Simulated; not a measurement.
**Defects and dopants in AlN**

Calculated with a plane-wave PAW code (scalar-relativistic, PAW set soft_2), not measured. The host crystal, relaxed (Kohn–Sham gap 4.09 eV):

```yaml
crystal:
  lattice:
    - [3.11378, 0.00000, 0.00000]
    - [-1.55689, 2.69661, 0.00000]
    - [0.00000, 0.00000, 4.98365]
  atoms:
    - { symbol: Al, position: [0.66667, 0.33333, 0.49902] }
    - { symbol: Al, position: [0.33333, 0.66667, 0.99902] }
    - { symbol: N, position: [0.66667, 0.33333, 0.88098] }
    - { symbol: N, position: [0.33333, 0.66667, 0.38098] }
```

Atoms are relaxed in small periodic supercells at the host's cell. Formation energies are those of the neutral defect, with atoms from and to the elements' standard states and no corrections; they are left out where an element with a U changes, an open 4f shell is known to end too high at times, atoms moved far or the cell holds a carrier in a band. Levels (charge-transition levels between lowest states, in eV over the host's valence band top) are given only between neighbouring charges that were both run, relaxed alike and hold no carrier in the host's bands; gaps are mostly too small at this level of theory, and levels shift with them. Distances are those to the atoms of the nearest element, out to 1.25 times the shortest (mean and range); atoms of other elements can lie among them. They are left out where the atom moved off its site or the cell is too small to hold the shell. Moments under 0.05 μB aren't shown.

| defect | method | host atoms | formation energy (eV) | moment on the added atom (μB) | nearest element, host → defect (Å) | levels (eV) | notes |
| --- | --- | --- | --- | --- | --- | --- | --- |
| Be on an Al site | PBEsol | 36 | – | – | 4 N: 1.89 → 1.84 (1.79 to 1.97) | – | c |
| B on an Al site | PBEsol | 36 | – | – | 4 N: 1.89 → 1.68 (1.65 to 1.69) | – | a |
| O on an N site | PBEsol | 36 | – | – | 4 Al: 1.89 → 1.94 | – | c |
| Mg on an Al site | PBEsol | 36 | – | – | 4 N: 1.89 → 2.03 (2.01 to 2.08) | – | c |
| Si on an Al site | PBEsol | 36 | – | – | 4 N: 1.89 → 1.79 | – | c |
| Sc on an Al site | PBEsol | 36 | 0.10 | – | 4 N: 1.89 → 2.03 (2.02 to 2.06) | – | – |
| Ti on an Al site | PBEsol | 36 | 1.65 | 0.57 | 4 N: 1.89 → 1.99 (1.97 to 2.03) | (+1/0) 3.18 | b |
| Zn on an Al site | PBEsol | 36 | – | 0.07 | 4 N: 1.89 → 1.99 (1.98 to 2.04) | – | c |
| Ga on an Al site | PBEsol | 36 | 1.81 | – | 4 N: 1.89 → 1.94 | – | – |

Notes: a, a small atom held on a large site by symmetry is probably on a saddle, so no energy is given; b, the neutral cell has a partly filled level in the gap; c, the neutral cell holds a carrier in a band of the host.

Among the PBEsol rows the formation energy rises in the order Sc on an Al site (0.10), Ti on an Al site (1.65), Ga on an Al site (1.81).

Caveats: atoms kept the symmetry of the start, so a distorted state could lie lower; small cells.

Time and hardware: 30 of the runs behind this took 0.83 to 28 s of wall time each (median 6.8 s), on 8 threads of Arm Neoverse V1 or Arm Neoverse V2. For example: PBEsol single point (4 runs, 36 atoms), 1.1 to 2.3 s each; PBEsol cell relaxation (4 runs, 4 atoms), 2.1 to 2.8 s each; PBEsol phonon run (3 runs), 4.9 to 6.7 s each; PBEsol relaxation (15 runs, 36 atoms), 6.9 to 28 s each. Launch command: `dft run input.yaml --threads 8 --pin off --max-ram 16384MiB --backend cpu --events-out ev --progress --plain --runs-dir out`. This isn't a like-for-like benchmark. The machines were shared, so the times are rough. The program was a development build.
